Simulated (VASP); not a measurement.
# FeS2 (Marcasite) (Pnnm) in VASP: further runs

The runs below take FeS2 (Marcasite) through relaxation of the atoms, single point, with LDA, r2SCAN.

All numbers are computed with VASP 6.6.1; they aren't measurements. Logs are shortened: lines on timing, memory, paths and dates and some standing lists are left out, and cuts for length are marked.

### Step 1. The cell of the first run

Symmetry: Pnnm, No. 58, orthorhombic system. The conventional cell has a = 4.418 Å, b = 5.390 Å, c = 3.370 Å, α = 90.00°, β = 90.00°, γ = 90.00°. Within 2.9 Å of Fe (site symmetry 2/m) lie 6 S at 2.22 Å. Within 2.9 Å of S (site symmetry m) lie 3 Fe at 2.22 Å and 1 S at 2.30 Å.

### Step 2. Relaxation of the atoms, LDA (strain xx of -0.005)

Input file INCAR:

```
SYSTEM = FeS2
ALGO = Normal ; EDIFF = 1E-7
EDIFFG = -0.002 ; ENCUT = 520
GGA_COMPAT = .FALSE. ; IBRION = 2
ISIF = 2 ; ISMEAR = 0
LASPH = .TRUE. ; LCHARG = .FALSE.
LREAL = .FALSE. ; LWAVE = .FALSE.
NELM = 120 ; NELMIN = 4
NSW = 50 ; PREC = Accurate
SIGMA = 0.01
```

Input file KPOINTS:

```
k-points
0
G
  6 4 6
  0 0 0
```

Input file POSCAR:

```
FeS2
1.0
    4.4178000000      0.0000000000      0.0000000000
    0.0000000000      5.3900000000      0.0000000000
    0.0000000000      0.0000000000      3.3700000000
Fe S
2 4
Direct
    0.0000000000      0.0000000000      0.0000000000
    0.5000000000      0.5000000000      0.5000000000
    0.2097173473      0.3734688320      0.0000000000
    0.2902826527      0.8734688320      0.5000000000
    0.7902826527      0.6265311680      0.0000000000
    0.7097173473      0.1265311680      0.5000000000
```

Potentials or basis: VASP PAW LDA potentials, release 64 (Fe, S).

Command:

```sh
$ cat potpaw_LDA.64/Fe/POTCAR potpaw_LDA.64/S/POTCAR > POTCAR
$ mpirun -np 1 vasp_std > vasp.out
```

OUTCAR:

```text
SYSTEM = FeS2
   EDIFF = 1E-7
   EDIFFG = -0.002
   ENCUT = 520
   IBRION = 2
   ISIF = 2
   ISMEAR = 0
   LASPH = .TRUE.
   LREAL = .FALSE.
   NELM = 120
   NELMIN = 4
   NSW = 50
   PREC = Accurate

 ion  position               nearest neighbor table
   1  0.000  0.000  0.000-   3 2.22   5 2.22   4 2.22   6 2.22   4 2.22   6 2.22
   2  0.500  0.500  0.500-   4 2.22   6 2.22   5 2.22   3 2.22   3 2.22   5 2.22
   3  0.210  0.373  0.000-   1 2.22   2 2.22   2 2.22   5 2.30
   4  0.290  0.873  0.500-   2 2.22   1 2.22   1 2.22   6 2.30
   5  0.790  0.627  0.000-   1 2.22   2 2.22   2 2.22   3 2.30
   6  0.710  0.127  0.500-   2 2.22   1 2.22   1 2.22   4 2.30

  LATTYP: Found a simple orthorhombic cell.
 ALAT       =     3.3700000000
 B/A-ratio  =     1.3109198813
 C/A-ratio  =     1.5994065282

  Lattice vectors:

 A1 = (   0.0000000000,   0.0000000000,   3.3700000000)
 A2 = (   4.4178000000,   0.0000000000,   0.0000000000)
 A3 = (   0.0000000000,   5.3900000000,   0.0000000000)

Analysis of symmetry for initial positions (statically):
=====================================================================
 Subroutine PRICEL returns:
 Original cell was already a primitive cell.

 Routine SETGRP: Setting up the symmetry group for a
 simple orthorhombic supercell.

 Subroutine GETGRP returns: Found  8 space group operations
 (whereof  4 operations were pure point group operations)
 out of a pool of  8 trial point group operations.

The static configuration has the point symmetry C_2h.
 The point group associated with its full space group is D_2h.

Analysis of symmetry for dynamics (positions and initial velocities):
=====================================================================
 Subroutine PRICEL returns:
 Original cell was already a primitive cell.

 Routine SETGRP: Setting up the symmetry group for a
 simple orthorhombic supercell.

 Subroutine GETGRP returns: Found  8 space group operations
 (whereof  4 operations were pure point group operations)
 out of a pool of  8 trial point group operations.

The dynamic configuration has the point symmetry C_2h.
 The point group associated with its full space group is D_2h.

 Subroutine INISYM returns: Found  8 space group operations
 (whereof  4 operations are pure point group operations),
 and found     1 'primitive' translations

----------------------------------------------------------------------------------------

                                     Primitive cell

  volume of cell :      80.2462

  direct lattice vectors                    reciprocal lattice vectors
     4.417800000  0.000000000  0.000000000     0.226357010  0.000000000  0.000000000
     0.000000000  5.390000000  0.000000000     0.000000000  0.185528757  0.000000000
     0.000000000  0.000000000  3.370000000     0.000000000  0.000000000  0.296735905

  length of vectors
     4.417800000  5.390000000  3.370000000     0.226357010  0.185528757  0.296735905

  position of ions in fractional coordinates (direct lattice)
     0.000000000  0.000000000  0.000000000
     0.500000000  0.500000000  0.500000000
     0.209717347  0.373468832  0.000000000
     0.290282653  0.873468832  0.500000000
     0.790282653  0.626531168  0.000000000
     0.709717347  0.126531168  0.500000000

  ion indices of the primitive-cell ions
   primitive index   ion index
                 1           1
                 2           2
                 3           3
                 4           4
                 5           5
                 6           6

----------------------------------------------------------------------------------------

 KPOINTS: k-points

Automatic generation of k-mesh.
 Grid dimensions read from file:
 generate k-points for:    6    4    6

 Generating k-lattice:

  Cartesian coordinates                     Fractional coordinates (reciprocal lattice)
     0.037726168  0.000000000  0.000000000     0.166666667  0.000000000  0.000000000
     0.000000000  0.046382189  0.000000000     0.000000000  0.250000000  0.000000000
     0.000000000  0.000000000  0.049455984     0.000000000  0.000000000  0.166666667

  Length of vectors
     0.037726168  0.046382189  0.049455984

  Shift w.r.t. Gamma in fractional coordinates (k-lattice)
     0.000000000  0.000000000  0.000000000

 Subroutine IBZKPT returns following result:
 ===========================================

 Found     48 irreducible k-points:

 Following reciprocal coordinates:
            Coordinates               Weight
  0.000000  0.000000  0.000000      1.000000
  0.166667  0.000000  0.000000      2.000000
  0.333333  0.000000  0.000000      2.000000
  0.500000  0.000000  0.000000      1.000000
  0.000000  0.250000  0.000000      2.000000
  0.166667  0.250000  0.000000      4.000000
[... 16 lines left out ...]
  0.333333  0.500000  0.166667      4.000000
  0.500000  0.500000  0.166667      2.000000
 [... further k-points ...]
   k-points           NKPTS =     48   k-points in BZ     NKDIM =     48   number of bands    NBANDS=     24
   number of dos      NEDOS =    301   number of ions     NIONS =      6
   total plane-waves  NPLWV =  40320
   dimension x,y,z NGX =    36 NGY =   40 NGZ =   28
   dimension x,y,z NGXF=    72 NGYF=   80 NGZF=   56
   ions per type =               2   4
   NGX,Y,Z   is equivalent  to a cutoff of  13.55, 12.34, 13.81 a.u.
   NGXF,Y,Z  is equivalent  to a cutoff of  27.09, 24.67, 27.63 a.u.
 SYSTEM =  FeS2
   PREC   = accura    normal or accurate (medium, high low for compatibility)
   ISTART =      0    job   : 0-new  1-cont  2-samecut
   ICHARG =      2    charge: 1-file 2-atom 10-const
   ISPIN  =      1    spin polarized calculation?
   LNONCOLLINEAR =      F non collinear calculations
   LSORBIT =      F    spin-orbit coupling
   LASPH  =      T    aspherical Exc in radial PAW
   ENCUT  =  520.0 eV  38.22 Ry    6.18 a.u.   8.21 10.02  6.27*2*pi/ulx,y,z
   NELM   =    120;   NELMIN=  4; NELMDL= -5     # of ELM steps
   EDIFF  = 0.1E-06   stopping-criterion for ELM
   LREAL  =      F    real-space projection
   EDIFFG = -.2E-02   stopping-criterion for IOM
   NSW    =     50    number of steps for IOM
   IBRION =      2    ionic relax: 0-MD 1-quasi-New 2-CG
   NFREE  =      1    steps in history (QN), initial steepest desc. (CG)
   ISIF   =      2    stress and relaxation
   ISYM   =      2    0-nonsym 1-usesym 2-fastsym
   POTIM  = 0.5000    time-step for ionic-motion
   TEBEG  =    0.0;   TEEND  =   0.0 temperature during run
   PSTRESS=    0.0 pullay stress
   NELECT =      40.0000    total number of electrons
   NUPDOWN=      -1.0000    fix difference up-down
   EMIN   =  10.00;   EMAX   =-10.00  energy-range for DOS
   EFERMI =   0.00;   METHOD = LEGACY
   ISMEAR =     0;   SIGMA  =   0.01  broadening in eV -4-tet -1-fermi 0-gaus
   EFERMI_NEDOS =   21; number of points for ismear=-14 and -15
   IALGO  =     38    algorithm
   IMIX   =      4    mixing-type and parameters
     AMIX     =   0.40;   BMIX     =  1.00
     AMIX_MAG =   1.60;   BMIX_MAG =  1.00
  volume/ion in A,a.u.               =      13.37        90.25
  Fermi-wavevector in a.u.,A,eV,Ry     =   1.298036  2.452932 22.924406  1.684896
  Thomas-Fermi vector in A             =   2.429390
   LORBIT       =      0    0 simple, 1 ext, 2 COOP (PROOUT), +10 PAW based schemes
   GGA     = CA    functional components
   LHFCALC =     F    Hartree Fock is set to
   AEXX    =    0.0000 exact exchange contribution
   IVDW    =     0    specifies the selected vdW correction
   LEPSILON=     F    determine dielectric tensor
   LRPA    =     F    only Hartree local field effects (RPA)
 conjugate gradient relaxation of ions
 non-spin polarized calculation
 Gauss-broadening in eV      SIGMA  =   0.01
  energy-cutoff  :      520.00
  volume of cell :       80.25
 maximum number of plane-waves:      2188
 NGX is ok and might be reduce to    36
   NGX = 17   NGY = 21   NGZ = 13

--------------------------------------- Ionic step        1  -------------------------------------------

 number of electron      39.9999996 magnetization

 Free energy of the ion-electron system (eV)
  ---------------------------------------------------
  ext. energy  EPLUGINS =         0.00000000
  ---------------------------------------------------
  free energy    TOTEN  =       -41.94272418 eV

  energy without entropy =      -41.94272418  energy(sigma->0) =      -41.94272418

------------------------ aborting loop because EDIFF is reached ----------------------------------------

  FORCE on cell =-STRESS in cart. coord.  units (eV):
  Direction    XX          YY          ZZ          XY          YZ          ZX
  --------------------------------------------------------------------------------------
  -------------------------------------------------------------------------------------
  Total       -4.0274106     -4.4336834     -3.8379471     -0.0000000      0.0000000      0.0000000
  in kB      -80.4103160    -88.5218629    -76.6275335     -0.0000000      0.0000000      0.0000000
  external PRESSURE =     -81.8532375 kB  Pullay stress =       0.0000000 kB
[... 145 lines left out ...]
  energy  without entropy=      -41.9433641640  energy(sigma->0) =      -41.94336416

--------------------------------------- Ionic step        5  -------------------------------------------

 number of electron      39.9999996 magnetization

 Free energy of the ion-electron system (eV)
  ---------------------------------------------------
  ext. energy  EPLUGINS =         0.00000000
  ---------------------------------------------------
  free energy    TOTEN  =       -41.94337925 eV

  energy without entropy =      -41.94337925  energy(sigma->0) =      -41.94337925

 E-fermi :   7.8290     XC(G=0): -12.0325

 val. band max:        7.7531981466   @ k =   0.3333   0.0000   0.1667
 cond. band min:       8.5549242437   @ k =   0.0000   0.5000   0.5000
 fundamental gap:      0.8017260971
 Fermi energy:         7.8289502215

 k-point     1 :       0.0000    0.0000    0.0000
  band No.  band energies     occupation
      1      -8.8993      2.00000
      2      -6.3798      2.00000
      3      -4.7364      2.00000
      4      -3.9462      2.00000
      5       0.0758      2.00000
      6       1.5893      2.00000
[... 637 lines left out ...]
     23       9.5296      0.00000
     24       9.5296      0.00000

 [... further k-points ...]
[... 5 lines left out ...]
  --------------------------------------------------------------------------------------
  -------------------------------------------------------------------------------------
  Total       -4.0584064     -4.4401567     -3.9283076      0.0000000      0.0000000      0.0000000
  in kB      -81.0291717    -88.6511071    -78.4316498      0.0000000      0.0000000      0.0000000
  external PRESSURE =     -82.7039762 kB  Pullay stress =       0.0000000 kB
[... 21 lines left out ...]
  FREE ENERGIE OF THE ION-ELECTRON SYSTEM (eV)
  ---------------------------------------------------
  free  energy   TOTEN  =       -41.9433792469 eV

  energy  without entropy=      -41.9433792469  energy(sigma->0) =      -41.94337925

 reached required accuracy - stopping structural energy minimisation
```

Wall time 2.7 min (1 thread of Intel Xeon Platinum 8488C (Sapphire Rapids), shared host); peak memory 0.21 GiB.

What came out:

```
Free energy               : -41.9434 eV
Energy gained by relaxing : 0.1 meV/atom
Ionic steps               : 5
Pressure after relaxing   : -8.3 GPa
Band gap on the k mesh    : 0.80 eV, indirect (least direct gap 1.14 eV)
```

The path:
```csv
step,energy change (eV),largest force (eV/Å),pressure (GPa)
1,0.0000,0.0581,-8.19
2,-0.0005,0.0289,-8.24
3,-0.0006,0.0110,-8.29
4,-0.0006,0.0108,-8.28
5,-0.0007,0.0013,-8.27
```

Final structure:
```cif
data_structure
_symmetry_space_group_name_H-M 'P 1'
_symmetry_Int_Tables_number 1
_cell_length_a 4.4178
_cell_length_b 5.3900
_cell_length_c 3.3700
_cell_angle_alpha 90.000
_cell_angle_beta 90.000
_cell_angle_gamma 90.000
_cell_volume 80.25
loop_
_atom_site_label
_atom_site_type_symbol
_atom_site_fract_x
_atom_site_fract_y
_atom_site_fract_z
_atom_site_occupancy
Fe1 Fe 0.00000 0.00000 0.00000 1
Fe2 Fe 0.50000 0.50000 0.50000 1
S1 S 0.20863 0.37397 0.00000 1
S2 S 0.29137 0.87397 0.50000 1
S3 S 0.79137 0.62603 0.00000 1
S4 S 0.70863 0.12603 0.50000 1
```

Caveat: the cell differs from its parent crystal (strain xx of -0.005). Spin polarisation is off, so any magnetic state and its effect on volume and gap are missing.

### Step 3. Single point, LDA (strain xx of -0.005, then relaxed in part)

Input file INCAR:

```
ALGO     = Normal         # electronic algorithm
EDIFF    = 1E-6           # SCF threshold, eV
ENCUT    = 600            # plane-wave cutoff, eV
GGA      = CA             # functional
GGA_COMPAT= F            
ISIF     = 2              # what is computed and relaxed
ISMEAR   = 0              # smearing method
LASPH    = T              # aspherical terms in the spheres
LCHARG   = F              # write CHGCAR
LREAL    = F              # projectors in reciprocal space
LWAVE    = F              # write WAVECAR
NBANDS   = 29             # bands
NELM     = 120            # most SCF steps
PREC     = Accurate       # precision mode
SIGMA    = 0.01           # smearing width, eV
```

Input file KPOINTS:

```
k-points
0
Gamma
  6 4 6
```

Input file POSCAR:

```
FeS2
1.0
    4.4178000000      0.0000000000      0.0000000000
    0.0000000000      5.3900000000      0.0000000000
    0.0000000000      0.0000000000      3.3700000000
Fe S
2 4
Direct
    0.0000000000      0.0000000000      0.0000000000
    0.5000000000      0.5000000000      0.5000000000
    0.2095519786      0.3734826455      0.0000000000
    0.2904480214      0.8734826455      0.5000000000
    0.7904480214      0.6265173545      0.0000000000
    0.7095519786      0.1265173545      0.5000000000
```

Potentials or basis: VASP PAW LDA potentials, release 64 (Fe, S).

Command:

```sh
$ cat potpaw_LDA.64/Fe/POTCAR potpaw_LDA.64/S/POTCAR > POTCAR
$ mpirun -np 1 vasp_std > vasp.out
```

It took 60 s on 1 thread of Intel Xeon 6975P-C (Granite Rapids), shared host; peak memory 0.24 GiB.

It converged, with:

```yaml
Free_energy: -41.9437 eV
Pressure: -8.2 GPa
Largest_force: 0.051 eV/Å
Band_gap_on_the_k_mesh: 0.80 eV, indirect (least direct gap 1.14 eV)
```

Forces in eV/Å, atoms in the order of the input:
```
Fe   0.000  0.000  0.000
Fe   0.000  0.000  0.000
S   -0.044  0.025  0.000
S    0.044  0.025  0.000
S    0.044 -0.025  0.000
S   -0.044 -0.025  0.000
```

Stress tensor (GPa, compression positive):
```
-8.01  0.00  0.00
 0.00 -8.81  0.00
 0.00  0.00 -7.65
```

Levels at points of the mesh, in eV from the valence-band top:
```
           k point  band 17  band 18  band 19  band 20  band 21  band 22  band 23  band 24
(0.00, 0.00, 0.00)    -0.94    -0.80    -0.79    -0.45     1.04     1.39     2.64     3.14
(0.50, 0.00, 0.00)    -0.67    -0.67    -0.12    -0.12     1.78     1.78     1.94     1.94
(0.00, 0.50, 0.00)    -0.82    -0.82    -0.32    -0.32     1.05     1.05     2.49     2.49
(0.50, 0.50, 0.00)    -1.16    -1.16    -0.97    -0.97     1.40     1.40     2.12     2.12
(0.00, 0.00, 0.50)    -0.89    -0.89    -0.43    -0.43     1.49     1.49     1.72     1.72
(0.50, 0.00, 0.50)    -0.77    -0.77    -0.34    -0.34     1.47     1.47     1.75     1.75
(0.00, 0.50, 0.50)    -1.49    -1.49    -0.39    -0.39     0.80     0.80     2.33     2.33
(0.50, 0.50, 0.50)    -0.58    -0.58    -0.37    -0.37     1.49     1.49     2.08     2.08
```

Caveat: the cell differs from its parent crystal (strain xx of -0.005, then relaxed in part). Spin polarisation is off, so any magnetic state and its effect on volume and gap are missing.

(Continued in part 2 of 2.)
